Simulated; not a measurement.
# K3IO: maximally localised Wannier functions, part 3 of 3

Aim: build maximally localised Wannier functions for K3IO from several sets of trial orbitals, and check spreads and centres, and how well the models interpolate the bands. The runs, in order: PBE, anion s p, 4×4×4; PBE, anion s p, 2×2×2; PBE, anion p, 4×4×4; PBE, cation s and anion p, disentangled, 4×4×4; r2SCAN, anion s p, 4×4×4; r2SCAN, cation s and anion p, disentangled, 4×4×4; r2SCAN, anion p, 4×4×4 (level, trial orbitals, Wannier mesh).

Plane waves, PAW; no spin-orbit coupling unless a run is so named. The steps go on from the part before.

**7. r2SCAN, cation s and anion p, disentangled, 4×4×4**

input.yaml

```yaml
crystal:
  lattice:
    - [5.2941794685, 0.0, 0.0]
    - [0.0, 5.2941794685, 0.0]
    - [0.0, 0.0, 5.2941794685]
  atoms:
    - { symbol: K, position: [0.5, 0.0, 0.0] }
    - { symbol: K, position: [0.0, 0.5, 0.0] }
    - { symbol: K, position: [0.0, 0.0, 0.5] }
    - { symbol: I, position: [0.5, 0.5, 0.5] }
    - { symbol: O, position: [0.0, 0.0, 0.0] }
kpoints:
  mp_grid: { grid: [4, 4, 4] }
  band_path:
    path:
      - [[0.0, 0.0, 0.0], [-4.498289440907e-51, 0.5, -2.425216794972e-35], [0.5, 0.5, -8.488258782401e-35], [0.0, 0.0, 0.0], [0.5, 0.5, 0.5], [-4.498289440907e-51, 0.5, -2.425216794972e-35]]
      - [[0.5, 0.5, 0.5], [0.5, 0.5, -8.488258782401e-35]]
    npoints: 10
hamiltonian:
  xc: r2scan
scf:
  occupations: { method: fixed }
  n_extra_bands: 9
output:
  forces: false
  stress: false
  eigenvalues: true
  wannier:
    kmesh: [4, 4, 4]
    projections:
      - { species: K, l: s, shell: 4 }
      - { species: O, l: p, shell: 2 }
      - { species: I, l: p, shell: 5 }
    minimise: true
    write_hr: true
    conv_tol: 1.0e-08
    max_iter: 3000
    disentanglement: { window: [-4.6, 18.99], frozen_window: [-1.6, 7.79] }
```

Started as:

```bash
$ dft run input.yaml --threads 2 --pin off --max-ram 29491MiB --backend cpu --events-out ev --progress --plain --runs-dir out
```

The program printed:

```text
scf.n_extra_bands = 9 over 25 filled bands (N_el = 50.0): the run solves 34 bands
Engine: dft, x86_64-unknown-linux-gnu
Pseudopotentials: kind: paw
Pseudopotential: K, paw, valence charge 9, recommended cutoff 500 eV (meta_gga), K.paw
Pseudopotential: I, paw, valence charge 17, recommended cutoff 500 eV (meta_gga), I.paw
Pseudopotential: O, paw, valence charge 6, recommended cutoff 500 eV (meta_gga), O.paw
Functional definition: r2SCAN
  parameter k0 = 0.174
  parameter k1 = 0.065
  parameter a1 = 4.9479
  exchange = r2scan_x(k0 = k0, k1 = k1, a1 = a1)
  correlation = r2scan_c
Crystal: 5 atoms, lattice volume = 148.387 Å³
Basis set: ecut = 500 eV, 3791 PW (Γ), exchange–correlation on 160×160×160 points (64 copies of the dense FFT grid, shifted against one another)
Bands: 34, of which v1, the nominal top of the filled ones, is band 25 counted from 1 (24 counted from 0)
Symmetry: 48 space group operations
Space group: Pm-3m (ITA 221), of the structure as read, at distance tolerance 5.3e-5 Å
k-points: 10 of 64
Non-local potential: K, projectors of the file, l = 0: 3, l = 1: 2, l = 2: 2
Non-local potential: I, projectors of the file, l = 0: 2, l = 1: 2, l = 2: 2, l = 3: 2
Non-local potential: O, projectors of the file, l = 0: 2, l = 1: 2, l = 2: 1
PAW form: soft (Blöchl's): semilocal exchange-correlation on the pseudo side does not see the compensation charge
PAW frozen core: K, regenerated for the run's functional (the file was generated under x = pbe(κ = 0.804, μ = 0.2195149727645171), c = pbe(β = 0.06672455060314922))
PAW frozen core: I, regenerated for the run's functional (the file was generated under x = pbe(κ = 0.804, μ = 0.2195149727645171), c = pbe(β = 0.06672455060314922))
PAW frozen core: O, regenerated for the run's functional (the file was generated under x = pbe(κ = 0.804, μ = 0.2195149727645171), c = pbe(β = 0.06672455060314922))
PAW one-centre angular grid: K, 302 points (default); XC on 160 Gauss nodes
PAW one-centre angular grid: I, 590 points (default); XC on 160 Gauss nodes
PAW one-centre angular grid: O, 302 points (default); XC on 160 Gauss nodes
Initial density: superposition of atomic densities (neutral atoms: chi_scale 0, normalization atom), corrected by the library's trained network
Initial wavefunctions: pseudopotential atomic-orbital guess
Functional: x = r2scan, c = r2scan; τ floored in thin density (d = 2e-4 eV/Å³)
SCF iter   1: F=—  HF=-12728.477622 eV  |F-HF|=—  |Δ(HF+E_count)|=         —  Δρ=6.10e-3  dr2=8.19e-2  dr2_τ=4.42e-2  ethr=1.77e-3  ⟨swp⟩=5.2  Hψ=1381  notcnv=0  defer=62
preconditioner: auto → Resta (q_TF=auto, 2.276 Å⁻¹)  ε∞=2.4  [insulator: Δε(μ)=1.951 eV  Ē_g=15.163 eV  n_scr=26 (ndim 8)  ℏωp=17.8 eV  f_vac=0.067  ε∞_Penn≈2.4]
SCF iter   2: F=—  HF=-12728.528390 eV  |F-HF|=—  |Δ(HF+E_count)|=   5.08e-2  Δρ=4.50e-3  dr2=1.52e-2  dr2_τ=4.98e-3  ethr=1.64e-4  ⟨swp⟩=2.3  Hψ=622  notcnv=0  defer=65
SCF iter   3: F=—  HF=-12728.525743 eV  |F-HF|=—  |Δ(HF+E_count)|=   2.65e-3  Δρ=1.32e-3  dr2=3.06e-3  dr2_τ=1.53e-4  ethr=3.04e-5  ⟨swp⟩=2.2  Hψ=509  notcnv=0  defer=66
SCF iter   4: F=—  HF=-12728.525030 eV  |F-HF|=—  |Δ(HF+E_count)|=   7.13e-4  Δρ=5.47e-4  dr2=2.47e-4  dr2_τ=3.39e-5  ethr=6.12e-6  ⟨swp⟩=2.4  Hψ=439  notcnv=0  defer=66
SCF iter   5: F=—  HF=-12728.525032 eV  |F-HF|=—  |Δ(HF+E_count)|=   1.43e-6  Δρ=8.49e-5  dr2=1.36e-5  dr2_τ=5.73e-7  ethr=4.93e-7  ⟨swp⟩=2.0  Hψ=491  notcnv=0  defer=65
SCF iter   6: F=—  HF=-12728.525037 eV  |F-HF|=—  |Δ(HF+E_count)|=   5.35e-6  Δρ=3.07e-5  dr2=1.18e-6  dr2_τ=9.77e-8  ethr=2.71e-8  ⟨swp⟩=2.0  Hψ=505  notcnv=0  defer=60
SCF iter   7: F=-12728.525037 eV  HF=-12728.525037 eV  |F-HF|=3.64e-9  |Δ(HF+E_count)|=   5.91e-8  Δρ=1.44e-6  dr2=5.24e-9  dr2_τ=5.90e-10  ethr=2.00e-10  ⟨swp⟩=11.7  Hψ=2158  notcnv=0
SCF 1 converged in 7 iterations: F = -12728.525037 eV  dr2 = 5.24e-9
NSCF: frozen V_eff on 62 k-points
NSCF: frozen V_eff on 13 k-points
the Wannier pass solved 13 of the 64 points of its mesh, and has the states at the others by symmetry: states obtained by the crystal's operations at points that were solved too leave a residual of 3.38e-13 eV (read by the count's bands and the next), within 4.17e-6 eV
NSCF: frozen V_eff on 13 k-points
the Wannier pass solved 13 of the 64 points of its mesh, and has the states at the others by symmetry: states obtained by the crystal's operations at points that were solved too leave a residual of 4.67e-13 eV (read by the count's bands and the next), within 4.17e-6 eV
NSCF: frozen V_eff on 13 k-points
the Wannier pass solved 13 of the 64 points of its mesh, and has the states at the others by symmetry: states obtained by the crystal's operations at points that were solved too leave a residual of 3.51e-13 eV (read by the count's bands and the next), within 4.17e-6 eV
NSCF: frozen V_eff on 13 k-points
the Wannier pass solved 13 of the 64 points of its mesh, and has the states at the others by symmetry: states obtained by the crystal's operations at points that were solved too leave a residual of 5.05e-13 eV (read by the count's bands and the next), within 4.17e-6 eV
SCF converged after 7 iterations
Free energy (F): -12728.525037 eV
Harris-Foulkes:  -12728.525037 eV  (|F-HF|=3.64e-9)
Internal energy: -12728.525037 eV  (E = F + TS)
E sigma→0 (E₀):  -12728.525037 eV
Fermi energy:    5.395086 eV
--- Per-component energies (eV) ---
  E_band       = -726.798652
  E_kinetic    = 1128.072735
  E_local      = -4093.273875  (includes V_loc(G=0)·N_el)
  E_nonlocal   = -4.601346
  E_hartree    = 1771.153224
  E_xc         = -598.035105
  E_vxc        = -807.431933  (∫ρ·V_xc dr)
  E_paw        = -7362.617473  (= ΣΔE_a)
  E_vpaw       = -540.819066  (= ΣTr[D̂ρ^β])
  E_aug_tail   = 0.000908  (compensation charges beyond the density's cutoff)
  E_vtau       = 48.948761  (kinetic-family band-sum trace: ∫τ·v_τ [+ j·A + Jᵃ·Aᵃ] dr)
  E_ewald      = -3568.676661
  E_core_change = -0.547443  (= ΣΔE_core)
  E_smearing   = -0.000000  (= −TS)
  E_closure    = 0.000000  (closes the sum)
  Σ components = -12728.525037   (vs F -12728.525037, Δ=0.00e0)
--- Band table (eV; the first three rows and the last of 10) ---
  k-point 0: bands = ["-41.4905", "-41.4905", "-41.4905", "-41.4901", "-41.4901", "-26.0373", "-25.9614", "-25.9614", "-10.1478", "-9.0100", "-9.0100", "-9.0100", "-8.8540", "-8.8540", "-8.8540", "-8.6069", "-8.4245", "-8.4245", "-8.4245", "1.7959", "1.7959", "1.7959", "5.3951", "5.3951", "5.3951", "6.9896", "7.8504", "7.8504", "9.7203", "9.7203", "9.7203", "12.7106", "12.7106", "12.7106"]
  k-point 1: bands = ["-41.4905", "-41.4905", "-41.4905", "-41.4901", "-41.4901", "-26.0274", "-25.9707", "-25.9613", "-10.3015", "-9.1111", "-8.9811", "-8.9811", "-8.8665", "-8.8665", "-8.8601", "-8.4434", "-8.4404", "-8.4404", "-8.2421", "1.4475", "1.7589", "1.7589", "5.0019", "5.3342", "5.3342", "7.6552", "8.2064", "8.6722", "10.0021", "10.2100", "10.2100", "11.9844", "12.2552", "12.6017"]
  k-point 2: bands = ["-41.4905", "-41.4905", "-41.4905", "-41.4901", "-41.4901", "-26.0118", "-25.9857", "-25.9612", "-10.4270", "-9.1923", "-8.9342", "-8.9342", "-8.8963", "-8.8963", "-8.8661", "-8.4568", "-8.4568", "-8.3012", "-8.0841", "1.1511", "1.7225", "1.7225", "4.6739", "5.2782", "5.2782", "8.2729", "8.6840", "9.9901", "10.7223", "10.9197", "11.1059", "11.1059", "11.2841", "11.8016"]
  k-point 9: bands = ["-41.4905", "-41.4905", "-41.4905", "-41.4901", "-41.4901", "-25.9851", "-25.9851", "-25.9851", "-10.8695", "-9.0819", "-9.0819", "-9.0819", "-8.7311", "-8.7311", "-8.7311", "-8.5477", "-8.2971", "-8.2971", "-7.7683", "1.5185", "1.5185", "1.5185", "4.4747", "4.4747", "4.4747", "9.0832", "9.0832", "9.0832", "10.3865", "12.1797", "12.1797", "12.1797", "12.2651", "12.2651"]
Wannier search: line search 1 of at most 3000: gauge-dependent spread (as the search counts it) 0.1588233 Å², largest recent change 6.6e-1 Å² and fall left 3.8e-4 Å² against conv_tol 1.0e-8 Å², 0 stops escaped
```

It took 33 s on 2 threads of AMD EPYC 7R13 (Zen 3), shared host; peak memory 0.95 GiB.

The windows are typed on the program's own energy scale, on which the last band filled by count tops at 5.40 eV.

The head of wannier.spreads.toml:

```toml
omega_i_ang2 = 18.42563226002335
omega_d_ang2 = 0.000000000000000000000000006727890239615191
omega_od_ang2 = 0.15799746486279542
omega_total_ang2 = 18.583629724886144
least_projectability = -3.937289718527101e-16
b_vectors_match_mmn = true
n_iter = 8
converged = true
rejected_fitted_steps = 0
dis_converged = true
dis_n_iter = 54
dis_n_moved = 3
dis_level_miss = 0.00269031599509485
```

The functions (centres in Å, on-site energies from the top of the filled bands):

```
n       x       y       z  spread (Å²)  on-site (eV)  nearest atoms  distance (Å)
1   5.294  -2.647  -2.647        2.891         3.558        6 atoms          2.65
2  -2.647   5.294  -2.647        2.891         3.558        6 atoms          2.65
3  -2.647  -2.647   5.294        2.891         3.558        6 atoms          2.65
4   0.000   0.000   0.000        1.270        -0.433             O5          0.00
5   0.000   0.000   0.000        1.270        -0.433             O5          0.00
6   0.000   0.000   0.000        1.270        -0.433             O5          0.00
7   2.647   2.647   2.647        2.034        -3.103             I4          0.00
8   2.647   2.647   2.647        2.034        -3.103             I4          0.00
9   2.647   2.647   2.647        2.034        -3.103             I4          0.00
```

Along the path each interpolated band stays within 0.01, 0.01, 0.01, 0.00, 0.00, 0.00, 0.66, 0.50, 0.50 eV of the nearest computed level, from the lowest band up; bands outside the frozen window needn't match, and between the mesh's points a coarse mesh lets the others stray too.

The least projectability is 0.00: some state is hardly reached by the trial orbitals.

**8. r2SCAN, anion p, 4×4×4**

input.yaml, as its differences from that of step 7:

```diff
@@ -22,3 +22,3 @@
   occupations: { method: fixed }
-  n_extra_bands: 9
+  n_extra_bands: 6
 output:
@@ -29,6 +29,3 @@
     kmesh: [4, 4, 4]
-    projections:
-      - { species: K, l: s, shell: 4 }
-      - { species: O, l: p, shell: 2 }
-      - { species: I, l: p, shell: 5 }
+    projections: [{ species: O, l: p, shell: 2 }, { species: I, l: p, shell: 5 }]
     minimise: true
@@ -37,2 +34,5 @@
     max_iter: 3000
-    disentanglement: { window: [-4.6, 18.99], frozen_window: [-1.6, 7.79] }
+  write_density: true
+  write_potential: true
+  elf: true
+  volumetric_format: npy
```

Started as:

```bash
$ dft run input.yaml --threads 2 --pin off --max-ram 29491MiB --backend cpu --events-out ev --progress --plain --runs-dir out
```

The program printed (excerpt; [...] marks lines left out):

```text
scf.n_extra_bands = 6 over 25 filled bands (N_el = 50.0): the run solves 31 bands
[...]
Pseudopotentials: kind: paw
Pseudopotential: K, paw, valence charge 9, recommended cutoff 500 eV (meta_gga), K.paw
Pseudopotential: I, paw, valence charge 17, recommended cutoff 500 eV (meta_gga), I.paw
Pseudopotential: O, paw, valence charge 6, recommended cutoff 500 eV (meta_gga), O.paw
Functional definition: r2SCAN
[...]
SCF converged after 7 iterations
Free energy (F): -12728.525037 eV
[...]
E sigma→0 (E₀):  -12728.525037 eV
Fermi energy:    5.395093 eV
[...]
--- Band table (eV; the first three rows and the last of 10) ---
[...]
Wannier search: line search 1 of at most 3000: gauge-dependent spread (as the search counts it) 0.0145866 Å², largest recent change 4.0e-2 Å² and fall left 1.9e-6 Å² against conv_tol 1.0e-8 Å², 0 stops escaped
```

It took 9.9 s on 2 threads of AMD EPYC 7R13 (Zen 3), shared host; peak memory 0.75 GiB.

wannier.win names the bands that the functions span: 20-25 (counted from 1; 25 are filled).

The head of wannier.spreads.toml:

```toml
omega_i_ang2 = 10.74248893651719
omega_d_ang2 = 0.0000000000000000000003455789498130625
omega_od_ang2 = 0.014583340409121579
omega_total_ang2 = 10.757072276926312
least_projectability = 0.8973206631382956
b_vectors_match_mmn = true
n_iter = 7
converged = true
rejected_fitted_steps = 0
```

The functions (centres in Å, on-site energies from the top of the filled bands):

```
n      x      y      z  spread (Å²)  on-site (eV)  nearest atoms  distance (Å)
1  0.000  0.000  0.000        1.315        -0.462             O5          0.00
2  0.000  0.000  0.000        1.315        -0.462             O5          0.00
3  0.000  0.000  0.000        1.315        -0.462             O5          0.00
4  2.647  2.647  2.647        2.270        -3.861             I4          0.00
5  2.647  2.647  2.647        2.270        -3.861             I4          0.00
6  2.647  2.647  2.647        2.270        -3.861             I4          0.00
```

Along the path each interpolated band stays within 0.01, 0.00, 0.00, 0.01, 0.00, 0.00 eV of the nearest computed level, from the lowest band up.

**9. All runs side by side**

```
                                              run  functions  total spread (Å²)  invariant part (Å²)  mean spread (Å²)  largest miss of a band (eV)   time
                            PBE, anion s p, 4×4×4          8             16.311               14.830             2.039                         0.01    5 s
                            PBE, anion s p, 2×2×2          8             13.073               11.660             1.634                         0.20    4 s
                              PBE, anion p, 4×4×4          6             11.084               11.062             1.847                         0.02  4.8 s
   PBE, cation s and anion p, disentangled, 4×4×4          9             18.612               18.447             2.068                         0.62   21 s
                         r2SCAN, anion s p, 4×4×4          8             15.797               14.286             1.975                         0.01  9.2 s
r2SCAN, cation s and anion p, disentangled, 4×4×4          9             18.584               18.426             2.065                         0.66   33 s
                           r2SCAN, anion p, 4×4×4          6             10.757               10.742             1.793                         0.01  9.9 s
```

**10. Outcome**

What follows sums up all 3 parts.

| quantity | value |
| --- | --- |
| total spread, PBE, anion s p, 4×4×4 | 16.31 Å² over 8 functions |
| total spread, PBE, anion s p, 2×2×2 | 13.07 Å² over 8 functions |
| total spread, PBE, anion p, 4×4×4 | 11.08 Å² over 6 functions |
| total spread, PBE, cation s and anion p, disentangled, 4×4×4 | 18.61 Å² over 9 functions |
| total spread, r2SCAN, anion s p, 4×4×4 | 15.80 Å² over 8 functions |
| total spread, r2SCAN, cation s and anion p, disentangled, 4×4×4 | 18.58 Å² over 9 functions |
| total spread, r2SCAN, anion p, 4×4×4 | 10.76 Å² over 6 functions |
| centres of the first set | 0.26 to 0.55 Å from the nearest atom |

**Reading.** With PBE, anion s p, 4×4×4 the 8 functions move off the atoms, with a mean spread of 2.04 Å²; 91 % of the total is gauge invariant. The total spread goes from 13.07 Å² on 2×2×2 to 16.31 Å² on 4×4×4: finite differences in k understate it on coarse meshes, while the largest miss of a band goes from 0.20 to 0.01 eV. On one set and mesh the functional gives 16.31 (PBE), 15.80 (r2SCAN) Å². The disentangled models miss some band by up to 0.7 eV, which may lie outside their frozen windows.
